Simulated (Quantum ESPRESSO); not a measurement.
CSO under changes of volume

One of the cells (26.051 Å³/atom); the others are scaled copies at fixed shape and fractional positions:

```xyz
3
Lattice="2.6007 -3.6279 0.0000 2.6007 3.6279 0.0000 -0.9310 0.0000 4.1416" Properties=species:S:1:pos:R:3 pbc="T T T"
S     0.6916    0.0000    4.1354
O     3.6703    0.0000    1.8075
C     2.7876    0.0000    1.0286
```

The cell comes from a database or a generator and needn't be the stable form of this composition.

- Program: Quantum ESPRESSO 7.5
- Functional: LDA
- Potentials or basis: GBRV 1.5 LDA
- Cutoff: 612 eV
- Density cutoff: 4898 eV
- k mesh: 7 × 7 × 7
- Occupations: fermi-dirac, width 0.05 eV
- Spin: no spin polarisation

```tsv
volume (Å³/atom)	energy over the lowest point (meV/atom)	pressure (GPa)	gap on the mesh (eV)	largest force (eV/Å)
24.488	4.25	2.0	4.92	1.552
25.009	0.00	0.5	4.87	0.919
25.530	0.42	-0.9	4.83	0.668
26.051	5.06	-2.1	4.79	1.149
26.572	13.52	-3.2	4.74	1.903
27.093	25.43	-4.2	4.70	2.607
27.614	?	?	?	?
```

Question: What does the run at 27.614 Å³/atom give?

Answer: Energy over the lowest point 40.45 meV/atom; pressure -5.1 GPa; gap on the mesh 4.66 eV; largest force 3.263 eV/Å.

Worked out: A Birch-Murnaghan fit of order 3 (a polynomial in V^(-2/3)) to the other rows has its minimum at 25.22 Å³/atom with B0 = V·E''(V) = 67 GPa and B' = 3.9 at fixed shape and positions, which overstates the stiffness. It gives 40.46 meV/atom at 27.614 Å³/atom, against the run's 40.45, and -dE/dV = -5.1 GPa, against -5.1. A straight line through the other rows of the gap, of slope -2.16 eV per unit of ln V, extrapolates to 4.66 eV, against the run's 4.66.

Energies are extrapolated to zero smearing.

Caveats: an odd mesh through Γ misses points on the zone boundary, where band edges often lie; forces of over 1 eV/Å show positions far from the minimum, so gaps and moduli don't describe the material at rest (some runs).

Timing: 7 timed runs behind this (LDA single point; inputs of 3 atoms) needed 35 to 39 s of wall time each (median 38 s), on 2 MPI ranks of Arm Neoverse V1. Launch command: `OMP_NUM_THREADS=1 mpirun -n 2 pw.x -nk 2 -in pw.in > pw.out`. The hosts were shared with other jobs.
